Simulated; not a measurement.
# HfC: elastic constants

The task, for HfC: relax the cell, relax to small forces and stress and get the elastic tensor.

Method: DFT r2SCAN, scalar-relativistic, plane waves, PAW.

**What was measured.**

Hafnium carbide has the rock-salt structure ($Fm\bar{3}m$), with carbon in the octahedral holes of a face-centred cubic hafnium lattice and strong Hf–C bonds of mixed covalent, ionic and metallic character. The phase tolerates many carbon vacancies and its properties shift with carbon content, so the compiled values below are not fine tests of a calculation on stoichiometric HfC.

Reference works give the cubic cell edge as $4.638$ Å [7] and $4.64$ Å [9]; a third prints $4.641$ under the unit kX [8], though the number fits ångströms. At room temperature, zero-point motion and thermal expansion together enlarge the cell by roughly 0.1–0.2% over a static lattice, which is more than these values differ among themselves. The compiled X-ray density is $12.67$ g/cm³ [12], and a handbook gives $12.7$ g/cm³ [11]. An older handbook figure of $12.2$ g/cm³ [10] is too low for the ideal crystal with this cell.

The stiffness of the Hf–C network shows in the elastic modulus, measured by nanoindentation on a hot-pressed polycrystal at room temperature as $428 \pm 32$ GPa [1]. Compiled moduli are $433$ GPa [3] and $464$ GPa [2], the latter for hard-coating material, with a Poisson ratio of $0.18$ [2]. The first lies within the measured uncertainty and the second just above it.

Compiled mean linear expansion coefficients are $6.59 \times 10^{-6}$ K⁻¹ over 0–1200 °C [13] and $6.6 \times 10^{-6}$ K⁻¹ over 20–1500 °C [14]. An older value of $5.60 \times 10^{-6}$ K⁻¹ over 20–1000 °C [9] is low beside later measurements.

For the enthalpy of formation from the elements, compilations give $-230.1$ kJ/mol [4], $-251.04$ kJ/mol at 298 K [6] and $-60.1$ kcal/mol at 298.15 K [5]. The last two nearly coincide once converted, but both may be too negative.

In X-ray photoemission from an oxygen-deficient hafnium oxide film annealed in vacuum, a C 1s component at $282$ eV is attributed to Hf–C bonds, supported by new Hf 4f doublets [15]. It belongs to a carbide surface layer, not to bulk HfC.

Sources

[1] "High-entropy high-hardness metal carbides discovered by entropy descriptors" (2018, arXiv:1811.07730)
[2] a printed reference work, on hard coating materials and their mechanical thermal properties
[3] a printed reference work, on properties of hard compounds for cemented carbide tools
[4] a printed reference work, on thermochemical data of elements and inorganic compounds
[5] a printed reference work, on standard thermochemical properties of inorganic compounds
[6] a printed reference work, on heats of formation of ceramic compounds
[7] a printed reference work, on crystal data of ultrahigh-temperature ceramics and nitrides
[8] a printed reference work, on carbide, nitride and boride phases in superalloys
[9] a printed reference work, on properties of boride, silicide and carbide ceramics
[10] a printed reference work, on composition and properties of non-oxide ceramics
[11] a printed reference work, on thermal and electrical properties of inorganic compounds
[12] a printed reference work, on densities of metal borides and carbides
[13] a printed reference work, on physical properties of refractory transition metal compounds
[14] a printed reference work, on ultra-high temperature boride and carbide ceramics properties
[15] "Hafnium carbide formation in oxygen deficient hafnium oxide thin films" (2016, arXiv:1606.08227)

The values used for the comparison:

From a printed reference work, monograph, for a bulk crystal of HfC: lattice constant a 4.641 Å.

The results are compared with them further down.

## 1. Starting point

It takes space group Fm-3m (No. 225, cubic). The conventional cell has a = 4.650 Å, b = 4.650 Å, c = 4.650 Å, α = 90.00°, β = 90.00°, γ = 90.00°. Around Hf (site symmetry m-3m) lie 6 C at 2.33 Å. C (site symmetry m-3m) has 6 Hf at 2.33 Å as nearest neighbours.

Structure file:

```
Hf C
1.0
     0.00000    2.32500    2.32500
     2.32500    0.00000    2.32500
     2.32500    2.32500    0.00000
Hf C
1 1
Direct
  0.50000 0.50000 0.50000
  0.00000 0.00000 0.00000
```

Source of the structure: the Crystallography Open Database.

## 2. A first look at the start

input.yaml reads:

```yaml
crystal:
  lattice:
    - [0.0, 2.325, 2.325]
    - [2.325, 0.0, 2.325]
    - [2.325, 2.325, 0.0]
  atoms:
    - { symbol: Hf, position: [0.5, 0.5, 0.5] }
    - { symbol: C, position: [0.0, 0.0, 0.0] }
basis:
  ecutwfc: 500
kpoints:
  mp_grid: { grid: [6, 6, 6] }
hamiltonian:
  xc: r2scan
scf:
  occupations: { method: gaussian, width: 0.1 }
output:
  forces: true
  stress: true
  eigenvalues: true
```

Run with:

```
> dft run input.yaml --threads 1 --pin off --max-ram 2560MiB --backend cpu --events-out ev --progress --plain --runs-dir out
```

What it wrote, shortened:

```text
Warning: RAYON_NUM_THREADS=1 ignored (pool sized by the plan → 1); use --threads N
[...]
Pseudopotentials: kind: paw
Pseudopotential: Hf, paw, valence charge 26, recommended cutoff 500 eV (meta_gga), Hf.paw
Pseudopotential: C, paw, valence charge 4, recommended cutoff 500 eV (meta_gga), C.paw
Functional definition: r2SCAN
[...]
Crystal: 2 atoms, lattice volume = 25.136 Å³
Basis set: ecut = 500 eV, 609 PW (Γ), exchange–correlation on 96×96×96 points (64 copies of the dense FFT grid, shifted against one another)
Bands: 19, of which v1, the nominal top of the filled ones, is band 15 counted from 1 (14 counted from 0)
Symmetry: 48 space group operations
Space group: Fm-3m (ITA 225), of the structure as read, at distance tolerance 2.9e-5 Å
k-points: 16 of 216
[...]
SCF iter   1: F=—  HF=-15986.859684 eV  |F-HF|=—  |Δ(HF+E_count)|=         —  Δρ=9.68e-3  dr2=1.71e-2  dr2_τ=1.39e-1  ethr=1.77e-3  ⟨swp⟩=4.6  Hψ=1218  notcnv=0
[...]
SCF iter   7: F=-15986.889562 eV  HF=-15986.889562 eV  |F-HF|=1.35e-7  |Δ(HF+E_count)|=   2.09e-6  Δρ=1.82e-5  dr2=6.43e-8  dr2_τ=4.14e-9  ethr=3.33e-10  ⟨swp⟩=4.1  Hψ=1427  notcnv=0
[...]
SCF converged after 7 iterations
Free energy (F): -15986.889562 eV
[...]
E sigma→0 (E₀):  -15986.887722 eV
Entropy (-TS):   -0.003681 eV (-1.841 meV/atom)
Fermi energy:    19.919034 eV
[...]
--- Forces (eV/Å), atoms counted from 1 ---
  atom   1  Hf     0.00000000    -0.00000000     0.00000000
  atom   2  C     -0.00000000    -0.00000000    -0.00000000
[...]
--- Stress (GPa, compression-positive) ---
       -1.409739      -0.000000       0.000000
       -0.000000      -1.409739       0.000000
        0.000000       0.000000      -1.409739
  P = ⅓ Tr σ = -1.4097 GPa (-14.097 kbar)
--- Band table (eV; the first three rows and the last of 16) ---
  k-point 0: bands = ["-42.8601", "-10.6437", "-10.6437", "-10.6437", "7.0299", "8.7162", "8.7162", "8.7162", "8.7172", "8.8050", "8.8050", "8.8050", "21.1348", "21.1348", "21.1348", "21.6757", "21.6757", "21.6757", "23.5985"]
[...]
```

It took 1.1 s on 1 thread of Intel Xeon 6975P-C (Granite Rapids), shared host; peak memory 0.4 GiB.

From the probe: pressure -1.4 GPa, largest force 0.00 eV/Å, gap on this mesh none (metal). The gap decides the next run's mesh: 16×16×16 points.

## 3. The relaxation

input.yaml: that of step 2 with these lines changed.

```diff
@@ -11,3 +11,3 @@
 kpoints:
-  mp_grid: { grid: [6, 6, 6] }
+  mp_grid: { grid: [16, 16, 16] }
 hamiltonian:
@@ -20 +20,6 @@
   eigenvalues: true
+relax:
+  adjacent_minimum: "off"
+  f_tol: 0.005
+  max_steps: 80
+  cell: { stress_tol: 0.05 }
```

Run with:

```
> dft run input.yaml --threads 1 --pin off --max-ram 2560MiB --backend cpu --events-out ev --progress --plain --runs-dir out
```

What it wrote:

```text
Warning: RAYON_NUM_THREADS=1 ignored (pool sized by the plan → 1); use --threads N
Engine: dft, x86_64-unknown-linux-gnu
Pseudopotentials: kind: paw
Pseudopotential: Hf, paw, valence charge 26, recommended cutoff 500 eV (meta_gga), Hf.paw
Pseudopotential: C, paw, valence charge 4, recommended cutoff 500 eV (meta_gga), C.paw
Functional definition: r2SCAN
  parameter k0 = 0.174
  parameter k1 = 0.065
  parameter a1 = 4.9479
  exchange = r2scan_x(k0 = k0, k1 = k1, a1 = a1)
  correlation = r2scan_c
Crystal: 2 atoms, lattice volume = 25.136 Å³
Basis set: ecut = 500 eV, 609 PW (Γ), exchange–correlation on 96×96×96 points (64 copies of the dense FFT grid, shifted against one another)
Bands: 19, of which v1, the nominal top of the filled ones, is band 15 counted from 1 (14 counted from 0)
Symmetry: 48 space group operations
Space group: Fm-3m (ITA 225), of the structure as read, at distance tolerance 2.9e-5 Å
k-points: 145 of 4096
Non-local potential: Hf, projectors of the file, l = 0: 3, l = 1: 2, l = 2: 2, l = 3: 3
Non-local potential: C, projectors of the file, l = 0: 2, l = 1: 2, l = 2: 1
PAW form: soft (Blöchl's): semilocal exchange-correlation on the pseudo side does not see the compensation charge
PAW frozen core: Hf, regenerated for the run's functional (the file was generated under x = pbe(κ = 0.804, μ = 0.2195149727645171), c = pbe(β = 0.06672455060314922))
PAW frozen core: C, regenerated for the run's functional (the file was generated under x = pbe(κ = 0.804, μ = 0.2195149727645171), c = pbe(β = 0.06672455060314922))
PAW one-centre angular grid: Hf, 974 points (default); XC on 160 Gauss nodes
PAW one-centre angular grid: C, 302 points (default); XC on 239 of its mesh's 2573 points in the sphere
Initial density: superposition of atomic densities (neutral atoms: chi_scale 0, normalization atom), corrected by the library's trained network
Initial wavefunctions: pseudopotential atomic-orbital guess
Functional: x = r2scan, c = r2scan; τ floored in thin density (d = 2e-4 eV/Å³)
SCF iter   1: F=—  HF=-15986.871118 eV  |F-HF|=—  |Δ(HF+E_count)|=         —  Δρ=9.46e-3  dr2=1.56e-2  dr2_τ=1.37e-1  ethr=1.77e-3  ⟨swp⟩=4.5  Hψ=10995  notcnv=0
preconditioner: auto → Kerker (q_TF=auto, 2.810 Å⁻¹)  [metal: Δε(μ)=0.020 eV  Ē_g=19.125 eV  σ=0.100 eV  W_gap=0.11  n_scr=14 (ndim 8)  ℏωp=39.2 eV  f_vac=0.000  D(μ)=0.36/eV (n_scr^D=0)]
SCF iter   2: F=—  HF=-15986.900763 eV  |F-HF|=—  |Δ(HF+E_count)|=   2.96e-2  Δρ=6.22e-3  dr2=1.07e-2  dr2_τ=8.35e-4  ethr=5.19e-5  ⟨swp⟩=2.0  Hψ=6666  notcnv=0  defer=1
SCF iter   3: F=—  HF=-15986.899871 eV  |F-HF|=—  |Δ(HF+E_count)|=   8.93e-4  Δρ=4.30e-3  dr2=4.02e-3  dr2_τ=1.99e-4  ethr=3.57e-5  ⟨swp⟩=2.0  Hψ=4085  notcnv=0  defer=1
SCF iter   4: F=—  HF=-15986.900474 eV  |F-HF|=—  |Δ(HF+E_count)|=   6.03e-4  Δρ=7.62e-4  dr2=9.31e-5  dr2_τ=6.24e-6  ethr=1.34e-5  ⟨swp⟩=2.0  Hψ=3577  notcnv=0  defer=1
SCF iter   5: F=—  HF=-15986.900555 eV  |F-HF|=—  |Δ(HF+E_count)|=   8.11e-5  Δρ=3.48e-4  dr2=3.96e-5  dr2_τ=3.12e-6  ethr=3.10e-7  ⟨swp⟩=2.0  Hψ=3843  notcnv=0  defer=1
SCF iter   6: F=—  HF=-15986.900569 eV  |F-HF|=—  |Δ(HF+E_count)|=   1.39e-5  Δρ=9.45e-5  dr2=1.66e-6  dr2_τ=8.70e-8  ethr=1.32e-7  ⟨swp⟩=2.0  Hψ=3962  notcnv=0  defer=1
SCF iter   7: F=-15986.900573 eV  HF=-15986.900572 eV  |F-HF|=1.44e-7  |Δ(HF+E_count)|=   3.52e-6  Δρ=2.00e-5  dr2=7.88e-8  dr2_τ=2.97e-9  ethr=3.33e-10  ⟨swp⟩=4.4  Hψ=14425  notcnv=0
SCF 1 converged in 7 iterations: F = -15986.900573 eV  dr2 = 7.88e-8
relax step   1: F+E_penalty+E_count = -15986.90057251 eV  Δ(F+E_penalty+E_count) = +0.000e0 eV  max|allowed force component| = 3.504e-29 eV/Å  Δτ_max = 0.0000 Å  P = -1.448 GPa  Ω = 25.136 Å³  (7 SCF iters, dr2 threshold 1.00e-7 eV, accepted)
Crystal: 2 atoms, lattice volume = 24.867 Å³
Initial density: handed on by an earlier stage of this run
Initial wavefunctions: those handed on with the density
iter 1 solved again at ethr=8.11e-7 eV; its pass at ethr=3.10e-3 eV (dr2=2.43e-4 eV) is discarded
SCF iter   1: F=—  HF=-15986.898124 eV  |F-HF|=—  |Δ(HF+E_count)|=         —  Δρ=9.37e-4  dr2=1.98e-4  dr2_τ=2.19e-3  ethr=8.11e-7  ⟨swp⟩=2.0  Hψ=15286  notcnv=0
preconditioner: auto → Kerker (q_TF=auto, 2.815 Å⁻¹)  [metal: Δε(μ)=0.027 eV  Ē_g=18.945 eV  σ=0.100 eV  W_gap=0.15  n_scr=14 (ndim 8)  ℏωp=39.4 eV  f_vac=0.000  D(μ)=0.36/eV (n_scr^D=0)]
SCF iter   2: F=—  HF=-15986.900890 eV  |F-HF|=—  |Δ(HF+E_count)|=   2.77e-3  Δρ=8.72e-4  dr2=2.39e-4  dr2_τ=4.69e-6  ethr=6.61e-7  ⟨swp⟩=2.0  Hψ=4917  notcnv=0
SCF iter   3: F=—  HF=-15986.900850 eV  |F-HF|=—  |Δ(HF+E_count)|=   4.02e-5  Δρ=3.46e-4  dr2=3.57e-5  dr2_τ=3.49e-6  ethr=6.61e-7  ⟨swp⟩=2.0  Hψ=3544  notcnv=0
SCF iter   4: F=—  HF=-15986.900857 eV  |F-HF|=—  |Δ(HF+E_count)|=   6.95e-6  Δρ=1.94e-4  dr2=1.23e-5  dr2_τ=5.72e-7  ethr=1.19e-7  ⟨swp⟩=2.0  Hψ=4244  notcnv=0
SCF iter   5: F=—  HF=-15986.900858 eV  |F-HF|=—  |Δ(HF+E_count)|=   1.93e-6  Δρ=7.48e-5  dr2=1.28e-6  dr2_τ=5.20e-8  ethr=4.10e-8  ⟨swp⟩=2.0  Hψ=4350  notcnv=0
SCF iter   6: F=—  HF=-15986.900856 eV  |F-HF|=—  |Δ(HF+E_count)|=   2.26e-6  Δρ=4.89e-5  dr2=8.11e-7  dr2_τ=4.82e-8  ethr=4.26e-9  ⟨swp⟩=2.0  Hψ=4932  notcnv=0
SCF iter   7: F=-15986.900856 eV  HF=-15986.900856 eV  |F-HF|=2.59e-8  |Δ(HF+E_count)|=   1.70e-7  Δρ=1.82e-5  dr2=1.14e-7  dr2_τ=3.12e-9  ethr=6.67e-10  ⟨swp⟩=3.0  Hψ=12015  notcnv=0
SCF 2 converged in 7 iterations: F = -15986.900856 eV  dr2 = 1.14e-7
relax step   2: F+E_penalty+E_count = -15986.90085633 eV  Δ(F+E_penalty+E_count) = -2.838e-4 eV  max|allowed force component| = 1.762e-29 eV/Å  Δτ_max = 0.0000 Å  P = +1.180 GPa  Ω = 24.867 Å³  energy of the carried Pulay correction = +3.854e-5 eV  (7 SCF iters, dr2 threshold 2.00e-7 eV, accepted)
Crystal: 2 atoms, lattice volume = 24.987 Å³
iter 1 solved again at ethr=1.51e-7 eV; its pass at ethr=3.10e-3 eV (dr2=4.52e-5 eV) is discarded
SCF iter   1: F=—  HF=-15986.900738 eV  |F-HF|=—  |Δ(HF+E_count)|=         —  Δρ=4.07e-4  dr2=3.62e-5  dr2_τ=4.43e-4  ethr=1.51e-7  ⟨swp⟩=2.0  Hψ=15199  notcnv=0
preconditioner: auto → Kerker (q_TF=auto, 2.813 Å⁻¹)  [metal: Δε(μ)=0.007 eV  Ē_g=18.944 eV  σ=0.100 eV  W_gap=0.04  n_scr=14 (ndim 8)  ℏωp=39.3 eV  f_vac=0.000  D(μ)=0.36/eV (n_scr^D=0)]
SCF iter   2: F=—  HF=-15986.901283 eV  |F-HF|=—  |Δ(HF+E_count)|=   5.44e-4  Δρ=3.85e-4  dr2=4.66e-5  dr2_τ=9.63e-7  ethr=1.21e-7  ⟨swp⟩=2.0  Hψ=4917  notcnv=0
SCF iter   3: F=—  HF=-15986.901275 eV  |F-HF|=—  |Δ(HF+E_count)|=   8.12e-6  Δρ=1.55e-4  dr2=7.24e-6  dr2_τ=6.38e-7  ethr=1.21e-7  ⟨swp⟩=2.0  Hψ=3524  notcnv=0
SCF iter   4: F=—  HF=-15986.901276 eV  |F-HF|=—  |Δ(HF+E_count)|=   1.01e-6  Δρ=8.53e-5  dr2=2.38e-6  dr2_τ=1.11e-7  ethr=2.41e-8  ⟨swp⟩=2.0  Hψ=4232  notcnv=0
SCF iter   5: F=—  HF=-15986.901276 eV  |F-HF|=—  |Δ(HF+E_count)|=   2.10e-7  Δρ=3.18e-5  dr2=2.20e-7  dr2_τ=8.31e-9  ethr=7.93e-9  ⟨swp⟩=2.0  Hψ=4350  notcnv=0
SCF iter   6: F=-15986.901275 eV  HF=-15986.901275 eV  |F-HF|=5.57e-8  |Δ(HF+E_count)|=   3.88e-7  Δρ=2.34e-5  dr2=1.88e-7  dr2_τ=1.08e-8  ethr=6.67e-10  ⟨swp⟩=5.9  Hψ=13004  notcnv=0
SCF 3 converged in 6 iterations: F = -15986.901275 eV  dr2 = 1.88e-7
relax step   3: F+E_penalty+E_count = -15986.90127539 eV  Δ(F+E_penalty+E_count) = -4.191e-4 eV  max|allowed force component| = 2.340e-29 eV/Å  Δτ_max = 0.0000 Å  P = -0.011 GPa  Ω = 24.987 Å³  energy of the carried Pulay correction = +2.129e-5 eV  (6 SCF iters, dr2 threshold 2.00e-7 eV, accepted)
Initial wavefunctions: pseudopotential atomic-orbital guess (no wavefunctions were taken with the density)
iter 1 solved again at ethr=8.40e-9 eV; its pass at ethr=3.10e-3 eV (dr2=2.52e-6 eV) is discarded
SCF iter   1: F=—  HF=-15986.901254 eV  |F-HF|=—  |Δ(HF+E_count)|=         —  Δρ=2.43e-5  dr2=1.91e-7  dr2_τ=1.23e-8  ethr=8.40e-9  ⟨swp⟩=3.4  Hψ=19747  notcnv=0
preconditioner: auto → Kerker (q_TF=auto, 2.813 Å⁻¹)  [metal: Δε(μ)=0.007 eV  Ē_g=18.941 eV  σ=0.100 eV  W_gap=0.04  n_scr=14 (ndim 8)  ℏωp=39.3 eV  f_vac=0.000  D(μ)=0.36/eV (n_scr^D=0)]
SCF iter   2: F=—  HF=-15986.901254 eV  |F-HF|=—  |Δ(HF+E_count)|=   4.55e-9  Δρ=1.27e-5  dr2=4.73e-8  dr2_τ=2.32e-9  ethr=6.38e-10  ⟨swp⟩=2.0  Hψ=3650  notcnv=0
SCF iter   3: F=—  HF=-15986.901254 eV  |F-HF|=—  |Δ(HF+E_count)|=   2.34e-8  Δρ=4.75e-6  dr2=5.28e-9  dr2_τ=1.26e-10  ethr=1.58e-10  ⟨swp⟩=2.3  Hψ=3983  notcnv=0
SCF iter   4: F=—  HF=-15986.901254 eV  |F-HF|=—  |Δ(HF+E_count)|=   5.62e-9  Δρ=2.58e-6  dr2=1.34e-9  dr2_τ=1.48e-10  ethr=1.76e-11  ⟨swp⟩=2.0  Hψ=4930  notcnv=0
SCF iter   5: F=—  HF=-15986.901254 eV  |F-HF|=—  |Δ(HF+E_count)|=   1.31e-9  Δρ=9.16e-7  dr2=1.33e-10  dr2_τ=1.62e-11  ethr=4.47e-12  ⟨swp⟩=2.0  Hψ=4745  notcnv=0
SCF iter   6: F=—  HF=-15986.901254 eV  |F-HF|=—  |Δ(HF+E_count)|=  2.07e-10  Δρ=4.27e-7  dr2=4.31e-11  dr2_τ=3.57e-12  ethr=1.00e-12  ⟨swp⟩=2.0  Hψ=4930  notcnv=0
SCF iter   7: F=-15986.901254 eV  HF=-15986.901254 eV  |F-HF|=5.46e-12  |Δ(HF+E_count)|=  3.64e-12  Δρ=5.50e-8  dr2=5.77e-13  dr2_τ=5.84e-14  ethr=1.00e-12  ⟨swp⟩=5.9  Hψ=12855  notcnv=0
SCF 4 converged in 7 iterations: F = -15986.901254 eV  dr2 = 5.77e-13
relax step   4: F+E_penalty+E_count = -15986.90125398 eV  Δ(F+E_penalty+E_count) = +2.141e-5 eV  max|allowed force component| = 3.195e-29 eV/Å  Δτ_max = 0.0000 Å  P = -0.010 GPa  Ω = 24.987 Å³  stress off target by 9.83e-3 GPa  SCF on the basis re-selected at this cell (its energy is not comparable with the rows above)  (7 SCF iters)
basis re-selected at this cell: Δ(F+E_penalty+E_count) = +2.141e-5 eV, ΔP = +0.001 GPa vs the last step (what re-selecting the basis moved, of the pressure what is left beyond the Pulay correction that the steps carried, after the strain that the cell walked since its last selection, with what the two solves' SCF thresholds leave and, on support functions, any second-order correction that the steps lacked; it is no measure of the basis error at this ecutwfc). This SCF's stress stands 9.83e-3 GPa from its target on what of the cell is left free (relax.cell.stress_tol is 5.00e-2 GPa) and its largest allowed force component is 3.19e-29 eV/Å (relax.f_tol is 5.00e-3 eV/Å): within both
SCF converged after 7 iterations
Free energy (F): -15986.901254 eV
Harris-Foulkes:  -15986.901254 eV  (|F-HF|=5.46e-12)
Internal energy: -15986.899449 eV  (E = F + TS)
E sigma→0 (E₀):  -15986.900352 eV
Entropy (-TS):   -0.001805 eV (-0.902 meV/atom)
Fermi energy:    20.213684 eV
--- Per-component energies (eV) ---
  E_band       = 98.131626
  E_kinetic    = 512.492546
  E_local      = -4973.866303  (includes V_loc(G=0)·N_el)
  E_nonlocal   = -1221.564403
  E_hartree    = 2354.511086
  E_xc         = -331.925172
  E_vxc        = -359.875762  (∫ρ·V_xc dr)
  E_paw        = -7052.961911  (= ΣΔE_a)
  E_vpaw       = 1414.299260  (= ΣTr[D̂ρ^β])
  E_aug_tail   = 0.000003  (compensation charges beyond the density's cutoff)
  E_vtau       = 17.624065  (kinetic-family band-sum trace: ∫τ·v_τ [+ j·A + Jᵃ·Aᵃ] dr)
  E_ewald      = -5273.882045
  E_core_change = 0.296748  (= ΣΔE_core)
  E_smearing   = -0.001805  (= −TS)
  E_closure    = -0.000000  (closes the sum)
  Σ components = -15986.901254   (vs F -15986.901254, Δ=0.00e0)
--- Forces (eV/Å), atoms counted from 1 ---
  atom   1  Hf     0.00000000    -0.00000000     0.00000000
  atom   2  C     -0.00000000    -0.00000000    -0.00000000
  max |Σ_I F_I| component: 6.23e-29 eV/Å
--- Stress (GPa, compression-positive) ---
       -0.009833       0.000000      -0.000000
       -0.000000      -0.009833      -0.000000
       -0.000000      -0.000000      -0.009833
  P = ⅓ Tr σ = -0.0098 GPa (-0.098 kbar)
--- Band table (eV; the first three rows and the last of 145) ---
  k-point 0: bands = ["-42.7035", "-10.4859", "-10.4859", "-10.4859", "7.1235", "8.8730", "8.8730", "8.8730", "8.8750", "8.9642", "8.9642", "8.9642", "21.2624", "21.2624", "21.2624", "21.8075", "21.8075", "21.8075", "23.7466"]
  k-point 1: bands = ["-42.7018", "-10.5148", "-10.4885", "-10.4885", "7.2222", "8.8748", "8.8755", "8.8755", "8.8767", "8.9620", "8.9620", "8.9643", "20.5218", "20.7331", "20.7331", "22.0227", "22.0227", "22.2956", "24.2717"]
  k-point 2: bands = ["-42.6971", "-10.5961", "-10.4959", "-10.4959", "7.5074", "8.8797", "8.8828", "8.8828", "8.8850", "8.9557", "8.9557", "8.9646", "19.4128", "19.8797", "19.8797", "22.3748", "22.3748", "22.7535", "25.3958"]
  k-point 144: bands = ["-42.6450", "-10.9141", "-10.9141", "-10.7406", "8.8005", "8.9036", "8.9101", "8.9101", "8.9343", "8.9361", "8.9361", "9.8977", "17.0644", "17.3495", "17.3495", "24.1714", "24.1714", "27.3057", "27.7254"]
--- Relaxed structure (3 steps of the walk, 3 accepted, 1 SCFs on fresh bases) ---
  F+E_penalty+E_count = -15986.90125398 eV   max|allowed force component| = 3.195e-29 eV/Å   (the final SCF, on the basis selected at the relaxed cell)
  cell:  # Å, volume = 24.9872 Å³
    - [-3.0827000799018315e-33, 2.320396813991765, 2.320396813991765]
    - [2.320396813991765, -3.235561240888699e-33, 2.320396813991765]
    - [2.320396813991765, 2.320396813991765, -2.5476860164477933e-34]
  atoms:
    - { symbol: Hf, position: [0.5, 0.5, 0.5] }
    - { symbol: C, position: [1.510025718063892e-36, -1.2403782684121165e-36, -1.9953911274374407e-36] }
```

Wall time 18 s (1 thread of Intel Xeon 6975P-C (Granite Rapids), shared host); peak memory 0.51 GiB.

The steps of the relaxation:

| step | energy from step 1 (eV/cell) | largest force component (eV/Å) | pressure (GPa) | volume (Å³) |
| --- | --- | --- | --- | --- |
| 1 | 0.0000 | 0.0000 | -1.45 | 25.14 |
| 2 | -0.0003 | 0.0000 | 1.18 | 24.87 |
| 3 | -0.0007 | 0.0000 | -0.01 | 24.99 |
| 4 | -0.0007 | 0.0000 | -0.01 | 24.99 |

Step 1 is the start. Step 4 repeats the geometry before it on a plane-wave basis chosen anew for that cell, so its energy need not be comparable with the rows above.

Lengths and angles in the start's conventional setting:

|  | before | after | change |
| --- | --- | --- | --- |
| a (Å) | 4.650 | 4.641 | -0.2 % |
| b (Å) | 4.650 | 4.641 | -0.2 % |
| c (Å) | 4.650 | 4.641 | -0.2 % |
| volume (Å³/atom) | 12.57 | 12.49 | -0.6 % |
| shortest distance (Å) | 2.325 | 2.320 | -0.2 % |
| space group (0.01 Å) | Fm-3m | Fm-3m | same |

The run keeps the 48 symmetry operations of the start, so it could not have lowered the symmetry.

[end of part 1 of 2]
